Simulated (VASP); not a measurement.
# PbI₂: electric field gradients, 5 variants

PbI₂, P-3m1 (no. 164), 3 atoms in the cell. PBE, electric field gradients; PAW potentials Pb_d, I (PBE set).

| Cell | Vzz of I (V/Å²) | Vzz of Pb (V/Å²) | Time (s) |
|---|---|---|---|
| as given | 5.44 | 17.70 | 19 |
| last atom moved along z (Å) = 0.01 | 9.26 | 17.06 | 17 |
| last atom moved along z (Å) = 0.02 | 13.09 | 16.44 | 17 |
| last atom moved along z (Å) = 0.05 | 24.58 | 14.66 | 18 |
| last atom moved along z (Å) = 0.1 | 43.77 | 12.03 | 19 |

Limits: Spin-orbit coupling is left out, which can matter next to heavy atoms; rows 2, 3, 4, 5: the I sites differ; the column shows the moved one.

## Input of the first row

INCAR:
```
SYSTEM = PbI2
GGA = PE ; PREC = Accurate
ENCUT = 400 ; EDIFF = 1E-7
LREAL = .FALSE. ; LASPH = .TRUE.
ALGO = Normal ; NELM = 120
LWAVE = .FALSE. ; LCHARG = .FALSE.
ISMEAR = 0 ; SIGMA = 0.02
KPAR = 2 ; LEFG = .TRUE.
QUAD_EFG = 0 -696
```

KPOINTS:
```
k-points
0
Gamma
  6 6 4
```

POSCAR:
```
PbI2
1.0
    4.5550000000      0.0000000000      0.0000000000
   -2.2775000000      3.9447457142      0.0000000000
    0.0000000000      0.0000000000      6.9770000000
Pb I
1 2
Direct
    0.0000000000      0.0000000000      0.0000000000
    0.6666666667      0.3333333333      0.7350000000
    0.3333333333      0.6666666667      0.2650000000
```

Commands:
```
cat potpaw_PBE.64/Pb_d/POTCAR potpaw_PBE.64/I/POTCAR > POTCAR
mpirun -np 2 vasp_std > vasp.out
```

VASP 6.6.1 took 19 s on 2 cores (AMD EPYC 7R43 (Zen 3)), a shared host.
